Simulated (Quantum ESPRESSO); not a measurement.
# GeS2 (P4_2/nmc) in Quantum ESPRESSO: band structure with LDA

Aim: the band structure of GeS2 with LDA.

Everything below comes from runs of Quantum ESPRESSO 7.5. Logs are shortened: lines on timing, memory, paths and dates and some standing lists are left out, and cuts for length are marked.

## 1. Starting point

Symmetry: P4_2/nmc, No. 137, tetragonal system. The conventional cell has a = 3.487 Å, b = 3.487 Å, c = 11.380 Å, α = 90.00°, β = 90.00°, γ = 90.00°. Ge (site symmetry -4m2) is surrounded by 4 S at 2.24 Å. S (site symmetry 2mm) has 2 Ge at 2.24 Å as nearest neighbours.

Measurements of this composition are mostly on another form, of space group No. 14.

## 2. Band structure, LDA

File pw.in:

```
&CONTROL
  calculation = 'scf'
  prefix = 'pwscf'
  outdir = './tmp'
  pseudo_dir = './pseudo'
  tprnfor = .true.
  tstress = .true.
  disk_io = 'low'
/
&SYSTEM
  ibrav = 0
  celldm(1) = 8
  nat = 6
  ntyp = 2
  ecutwfc = 45
  ecutrho = 360
  nbnd = 36
  occupations = 'smearing'
  smearing = 'fd'
  degauss = 0.00367493
/
&ELECTRONS
  conv_thr = 1.2d-09
  electron_maxstep = 120
  mixing_beta = 0.5
/
ATOMIC_SPECIES
Ge    72.6300 ge_lda_v1.4.uspp.F.UPF
S     32.0600 s_lda_v1.4.uspp.F.UPF
CELL_PARAMETERS alat
  0.8237669437921   0.0000000000000   0.0000000000000
  0.0000000000000   0.8237669437921   0.0000000000000
  0.0000000000000   0.0000000000000   2.6882360898016
ATOMIC_POSITIONS crystal
Ge     0.5000000000    0.5000000000    0.0000000000
Ge     0.0000000000    0.0000000000    0.5000000000
S      0.5000000000    0.0000000000    0.1234563400
S      0.5000000000    0.0000000000    0.6234563400
S      0.0000000000    0.5000000000    0.3765436600
S      0.0000000000    0.5000000000    0.8765436600
K_POINTS automatic
8 8 3 0 0 0
```

File bands.in:

```
&CONTROL
  calculation = 'bands'
  prefix = 'pwscf'
  outdir = './tmp'
  pseudo_dir = './pseudo'
  disk_io = 'low'
  verbosity = 'high'
/
&SYSTEM
  ibrav = 0
  celldm(1) = 8
  nat = 6
  ntyp = 2
  ecutwfc = 45
  ecutrho = 360
  nbnd = 36
  occupations = 'smearing'
  smearing = 'fd'
  degauss = 0.00367493
/
&ELECTRONS
  conv_thr = 1d-08
  electron_maxstep = 120
  mixing_beta = 0.5
  diago_full_acc = .true.
  startingwfc = 'random'
/
ATOMIC_SPECIES
Ge    72.6300 ge_lda_v1.4.uspp.F.UPF
S     32.0600 s_lda_v1.4.uspp.F.UPF
CELL_PARAMETERS alat
  0.8237669437921   0.0000000000000   0.0000000000000
  0.0000000000000   0.8237669437921   0.0000000000000
  0.0000000000000   0.0000000000000   2.6882360898016
ATOMIC_POSITIONS crystal
Ge     0.5000000000    0.5000000000    0.0000000000
Ge     0.0000000000    0.0000000000    0.5000000000
S      0.5000000000    0.0000000000    0.1234563400
S      0.5000000000    0.0000000000    0.6234563400
S      0.0000000000    0.5000000000    0.3765436600
S      0.0000000000    0.5000000000    0.8765436600
K_POINTS crystal
60
 0.0000000000  0.0000000000  0.0000000000 1
 0.0000000000  0.0714285714  0.0000000000 1
 0.0000000000  0.1428571429  0.0000000000 1
 0.0000000000  0.2142857143  0.0000000000 1
 0.0000000000  0.2857142857  0.0000000000 1
 0.0000000000  0.3571428571  0.0000000000 1
 0.0000000000  0.4285714286  0.0000000000 1
 0.0000000000  0.5000000000  0.0000000000 1
 0.0714285714  0.5000000000  0.0000000000 1
 0.1428571429  0.5000000000  0.0000000000 1
 0.2142857143  0.5000000000  0.0000000000 1
 0.2857142857  0.5000000000  0.0000000000 1
 0.3571428571  0.5000000000  0.0000000000 1
 0.4285714286  0.5000000000  0.0000000000 1
 0.5000000000  0.5000000000  0.0000000000 1
 0.4500000000  0.4500000000  0.0000000000 1
 0.4000000000  0.4000000000  0.0000000000 1
 0.3500000000  0.3500000000  0.0000000000 1
 0.3000000000  0.3000000000  0.0000000000 1
 0.2500000000  0.2500000000  0.0000000000 1
 0.2000000000  0.2000000000  0.0000000000 1
 0.1500000000  0.1500000000  0.0000000000 1
 0.1000000000  0.1000000000  0.0000000000 1
 0.0500000000  0.0500000000  0.0000000000 1
 0.0000000000  0.0000000000  0.0000000000 1
 0.0000000000  0.0000000000  0.2500000000 1
 0.0000000000  0.0000000000  0.5000000000 1
 0.0000000000  0.0714285714  0.5000000000 1
 0.0000000000  0.1428571429  0.5000000000 1
 0.0000000000  0.2142857143  0.5000000000 1
 0.0000000000  0.2857142857  0.5000000000 1
 0.0000000000  0.3571428571  0.5000000000 1
 0.0000000000  0.4285714286  0.5000000000 1
 0.0000000000  0.5000000000  0.5000000000 1
 0.0625000000  0.5000000000  0.5000000000 1
 0.1250000000  0.5000000000  0.5000000000 1
 0.1875000000  0.5000000000  0.5000000000 1
 0.2500000000  0.5000000000  0.5000000000 1
 0.3125000000  0.5000000000  0.5000000000 1
 0.3750000000  0.5000000000  0.5000000000 1
 0.4375000000  0.5000000000  0.5000000000 1
 0.5000000000  0.5000000000  0.5000000000 1
 0.4583333333  0.4583333333  0.5000000000 1
 0.4166666667  0.4166666667  0.5000000000 1
 0.3750000000  0.3750000000  0.5000000000 1
 0.3333333333  0.3333333333  0.5000000000 1
 0.2916666667  0.2916666667  0.5000000000 1
 0.2500000000  0.2500000000  0.5000000000 1
 0.2083333333  0.2083333333  0.5000000000 1
 0.1666666667  0.1666666667  0.5000000000 1
 0.1250000000  0.1250000000  0.5000000000 1
 0.0833333333  0.0833333333  0.5000000000 1
 0.0416666667  0.0416666667  0.5000000000 1
 0.0000000000  0.0000000000  0.5000000000 1
 0.0000000000  0.5000000000  0.0000000000 1
 0.0000000000  0.5000000000  0.2500000000 1
 0.0000000000  0.5000000000  0.5000000000 1
 0.5000000000  0.5000000000  0.0000000000 1
 0.5000000000  0.5000000000  0.2500000000 1
 0.5000000000  0.5000000000  0.5000000000 1
```

Potentials or basis: GBRV 1.5 LDA.

The run is started by

```console
> OMP_NUM_THREADS=1 mpirun -n 2 pw.x -nk 2 -in pw.in > pw.out
> OMP_NUM_THREADS=1 mpirun -n 2 pw.x -nk 2 -in bands.in > bands.out
```

pw.out:

```text
This program is part of the open-source Quantum ESPRESSO suite
     for quantum simulation of materials; please cite
[... 13 lines left out ...]
     --------------------
     sticks:   dense  smooth     PW     G-vecs:    dense   smooth      PW
     Sum        1237     621    185               107733    37983    6387

     Using Slab Decomposition

     bravais-lattice index     =            0
     lattice parameter (alat)  =       8.0000  a.u.
     unit-cell volume          =     933.9983 (a.u.)^3
     number of atoms/cell      =            6
     number of atomic types    =            2
     number of electrons       =        52.00
     number of Kohn-Sham states=           36
     kinetic-energy cutoff     =      45.0000  Ry
     charge density cutoff     =     360.0000  Ry
     scf convergence threshold =      1.2E-09
     mixing beta               =       0.5000
     number of iterations used =            8  plain     mixing
     Exchange-correlation=  SLA  PZ   NOGX NOGC
                           (   1   1   0   0   0   0   0)

     celldm(1)=   8.000000  celldm(2)=   0.000000  celldm(3)=   0.000000
     celldm(4)=   0.000000  celldm(5)=   0.000000  celldm(6)=   0.000000

     crystal axes: (cart. coord. in units of alat)
               a(1) = (   0.823767   0.000000   0.000000 )
               a(2) = (   0.000000   0.823767   0.000000 )
               a(3) = (   0.000000   0.000000   2.688236 )

     reciprocal axes: (cart. coord. in units 2 pi/alat)
               b(1) = (  1.213936  0.000000  0.000000 )
               b(2) = (  0.000000  1.213936  0.000000 )
               b(3) = (  0.000000  0.000000  0.371991 )

     PseudoPot. # 1 for Ge read from file:
     ge_lda_v1.4.uspp.F.UPF
     Pseudo is Ultrasoft + core correction, Zval = 14.0
     Generated by new atomic code, or converted to UPF format
     Using radial grid of  873 points,  6 beta functions with:
                l(1) =   0
                l(2) =   0
                l(3) =   1
                l(4) =   1
                l(5) =   2
                l(6) =   2
     Q(r) pseudized with  8 coefficients,  rinner =    1.400   1.400   1.400
                                                       1.400   1.400

     PseudoPot. # 2 for S  read from file:
     s_lda_v1.4.uspp.F.UPF
     Pseudo is Ultrasoft + core correction, Zval =  6.0
     Generated by new atomic code, or converted to UPF format
     Using radial grid of  907 points,  6 beta functions with:
                l(1) =   0
                l(2) =   0
                l(3) =   1
                l(4) =   1
                l(5) =   2
                l(6) =   2
     Q(r) pseudized with  8 coefficients,  rinner =    1.300   1.300   1.300
                                                       1.300   1.300

     atomic species   valence    mass     pseudopotential
     Ge               14.00    72.63000     Ge( 1.00)
     S                 6.00    32.06000     S ( 1.00)

     16 Sym. Ops., with inversion, found ( 8 have fractional translation)

   Cartesian axes

     site n.     atom                  positions (alat units)
         1        Ge     tau(   1) = (   0.4118835   0.4118835   0.0000000  )
         2        Ge     tau(   2) = (   0.0000000   0.0000000   1.3441180  )
         3        S      tau(   3) = (   0.4118835   0.0000000   0.3318798  )
         4        S      tau(   4) = (   0.4118835   0.0000000   1.6759978  )
         5        S      tau(   5) = (   0.0000000   0.4118835   1.0122383  )
         6        S      tau(   6) = (   0.0000000   0.4118835   2.3563563  )

     number of k points=    30  Fermi-Dirac smearing, width (Ry)=  0.0037
                       cart. coord. in units 2pi/alat
        k(    1) = (   0.0000000   0.0000000   0.0000000), wk =   0.0104167
        k(    2) = (   0.0000000   0.0000000   0.1239970), wk =   0.0208333
        k(    3) = (   0.0000000   0.1517419   0.0000000), wk =   0.0416667
        k(    4) = (   0.0000000   0.1517419   0.1239970), wk =   0.0833333
        k(    5) = (   0.0000000   0.3034839   0.0000000), wk =   0.0416667
        k(    6) = (   0.0000000   0.3034839   0.1239970), wk =   0.0833333
[... 22 lines left out ...]
        k(   29) = (  -0.6069678  -0.6069678   0.0000000), wk =   0.0104167
        k(   30) = (  -0.6069678  -0.6069678   0.1239970), wk =   0.0208333

     Dense  grid:   107733 G-vectors     FFT dimensions: (  40,  40, 144)

     Smooth grid:    37983 G-vectors     FFT dimensions: (  30,  30,  96)

     Initial potential from superposition of free atoms

     starting charge      51.9984, renormalised to      52.0000
     Starting wfcs are   34 randomized atomic wfcs +    2 random wfcs

     Self-consistent Calculation

     iteration #  1     ecut=    45.00 Ry     beta= 0.50
     Davidson diagonalization with overlap
     ethr =  1.00E-02,  avg # of iterations =  6.0

     Threshold (ethr) on eigenvalues was too large:
     Diagonalizing with lowered threshold

     Davidson diagonalization with overlap
     ethr =  4.29E-04,  avg # of iterations =  3.4

     total energy              =    -522.60151600 Ry
     estimated scf accuracy    <       0.21779518 Ry

     iteration #  2     ecut=    45.00 Ry     beta= 0.50
     Davidson diagonalization with overlap
     ethr =  4.19E-04,  avg # of iterations =  2.7
[... 50 lines left out ...]
     total energy              =    -522.64672158 Ry
     estimated scf accuracy    <       0.00000001 Ry

     iteration # 10     ecut=    45.00 Ry     beta= 0.50
     Davidson diagonalization with overlap
     ethr =  2.58E-11,  avg # of iterations =  2.1

     End of self-consistent calculation

          k = 0.0000 0.0000 0.0000 (  4681 PWs)   bands (ev):

   -20.2440 -20.2440 -20.2330 -20.2330 -20.2330 -20.2330 -20.2092 -20.2091
   -20.1626 -20.1626  -9.9382  -9.8026  -7.8957  -7.5677  -1.6626  -0.7141
     1.6929   1.6929   1.8170   1.8170   2.0226   3.7283   4.3654   4.3654
     4.6870   4.6870   5.8442   6.6254   6.8418   6.8970  10.4178  10.4257
    10.4257  11.0889  11.0889  11.1677

          k = 0.0000 0.0000 0.1240 (  4718 PWs)   bands (ev):
[... 209 lines left out ...]
   -20.2517 -20.2517 -20.2491 -20.2491 -20.1979 -20.1979 -20.1936 -20.1936
   -20.1766 -20.1766  -7.4749  -7.4749  -7.1803  -7.1803  -4.2236  -4.2236
    -0.3317  -0.3317   1.2458   1.2458   1.7629   1.7629   2.2962   2.2962
     3.2902   3.2902   6.8506   6.8506   8.0899   8.0899   8.5373   8.5373
    11.1901  11.1901  12.6337  12.6337

          k =-0.6070-0.6070 0.0000 (  4756 PWs)   bands (ev):

   -20.2515 -20.2515 -20.2514 -20.2514 -20.1963 -20.1963 -20.1907 -20.1907
   -20.1778 -20.1778  -7.1208  -7.1208  -7.1104  -7.1104  -4.6461  -4.6461
    -0.3745  -0.3745   1.5188   1.5188   1.7413   1.7413   1.9293   1.9293
     3.1272   3.1272   6.7792   6.7792   7.4781   7.4781   8.6786   8.6786
    11.6108  11.6108  12.0792  12.0792

          k =-0.6070-0.6070 0.1240 (  4760 PWs)   bands (ev):

   -20.2515 -20.2515 -20.2515 -20.2515 -20.1963 -20.1963 -20.1907 -20.1907
   -20.1778 -20.1778  -7.1182  -7.1182  -7.1130  -7.1130  -4.6461  -4.6461
    -0.3758  -0.3758   1.5714   1.5714   1.6825   1.6825   1.9483   1.9483
     3.0937   3.0937   6.8437   6.8437   7.7308   7.7308   8.3162   8.3162
    10.9424  10.9424  13.1058  13.1058

     the Fermi energy is     5.4721 ev

!    total energy              =    -522.64672158 Ry
     estimated scf accuracy    <          3.2E-10 Ry
     smearing contrib. (-TS)   =      -0.00000046 Ry
     internal energy E=F+TS    =    -522.64672112 Ry

     The total energy is F=E-TS. E is the sum of the following terms:
     one-electron contribution =    -366.03783811 Ry
     hartree contribution      =     216.24970160 Ry
     xc contribution           =    -148.10736440 Ry
     ewald contribution        =    -224.75122021 Ry

     convergence has been achieved in  10 iterations

     Forces acting on atoms (cartesian axes, Ry/au):

     atom    1 type  1   force =     0.00000000    0.00000000    0.00000000
     atom    2 type  1   force =     0.00000000    0.00000000   -0.00000000
     atom    3 type  2   force =     0.00000000    0.00000000    0.00174768
     atom    4 type  2   force =     0.00000000    0.00000000    0.00174768
     atom    5 type  2   force =     0.00000000    0.00000000   -0.00174768
     atom    6 type  2   force =     0.00000000    0.00000000   -0.00174768

     Total force =     0.003495     Total SCF correction =     0.000031

     Computing stress (Cartesian axis) and pressure

          total   stress  (Ry/bohr**3)                   (kbar)     P=      -19.79
  -0.00015546   0.00000000   0.00000000          -22.87        0.00        0.00
   0.00000000  -0.00015546   0.00000000            0.00      -22.87        0.00
   0.00000000   0.00000000  -0.00009276            0.00        0.00      -13.65

=------------------------------------------------------------------------------=
   JOB DONE.
=------------------------------------------------------------------------------=
```

It took 3.2 min on 2 MPI ranks of Intel Xeon Platinum 8259CL at 2.50GHz (Skylake/Cascade Lake), shared host; peak memory 0.6 GiB.

What came out:

| Property | Result |
| --- | --- |
| Free energy | -7110.9709 eV |
| Pressure | -2.0 GPa |
| Largest force | 0.045 eV/Å |
| Band gap on the k mesh | 0.91 eV, indirect (least direct gap 1.16 eV) |
| Band gap along the path | 0.89 eV, indirect (least direct gap 1.16 eV) |

Forces on the atoms (eV/Å):
```
Ge   0.000  0.000  0.000
Ge   0.000  0.000  0.000
S    0.000  0.000  0.045
S    0.000  0.000  0.045
S    0.000  0.000 -0.045
S    0.000  0.000 -0.045
```

Levels at the corners of the path, in eV from the valence-band top:
| point | band 22 | band 23 | band 24 | band 25 | band 26 | band 27 | band 28 | band 29 | band 30 | band 31 |
| --- | --- | --- | --- | --- | --- | --- | --- | --- | --- | --- |
| Γ | -1.23 | -0.59 | -0.59 | -0.27 | -0.27 | 0.89 | 1.67 | 1.89 | 1.94 | 5.46 |
| X | -2.67 | -1.79 | -1.79 | -0.02 | -0.02 | 1.47 | 1.47 | 4.23 | 4.23 | 4.82 |
| M | -3.21 | -3.02 | -3.02 | -1.83 | -1.83 | 1.82 | 1.82 | 2.52 | 2.52 | 3.72 |
| Γ | -1.23 | -0.59 | -0.59 | -0.27 | -0.27 | 0.89 | 1.67 | 1.89 | 1.94 | 5.46 |
| Z | -2.12 | -0.53 | -0.53 | -0.33 | -0.33 | 1.51 | 1.51 | 1.80 | 1.80 | 5.64 |
| R | -2.67 | -2.07 | -2.07 | -0.02 | -0.02 | 1.61 | 1.61 | 4.31 | 4.31 | 4.82 |
| A | -3.33 | -3.00 | -3.00 | -1.87 | -1.87 | 1.91 | 1.91 | 3.05 | 3.05 | 3.05 |
| Z | -2.12 | -0.53 | -0.53 | -0.33 | -0.33 | 1.51 | 1.51 | 1.80 | 1.80 | 5.64 |
| X | -2.67 | -1.79 | -1.79 | -0.02 | -0.02 | 1.47 | 1.47 | 4.23 | 4.23 | 4.82 |
| R | -2.67 | -2.07 | -2.07 | -0.02 | -0.02 | 1.61 | 1.61 | 4.31 | 4.31 | 4.82 |
| M | -3.21 | -3.02 | -3.02 | -1.83 | -1.83 | 1.82 | 1.82 | 2.52 | 2.52 | 3.72 |
| A | -3.33 | -3.00 | -3.00 | -1.87 | -1.87 | 1.91 | 1.91 | 3.05 | 3.05 | 3.05 |
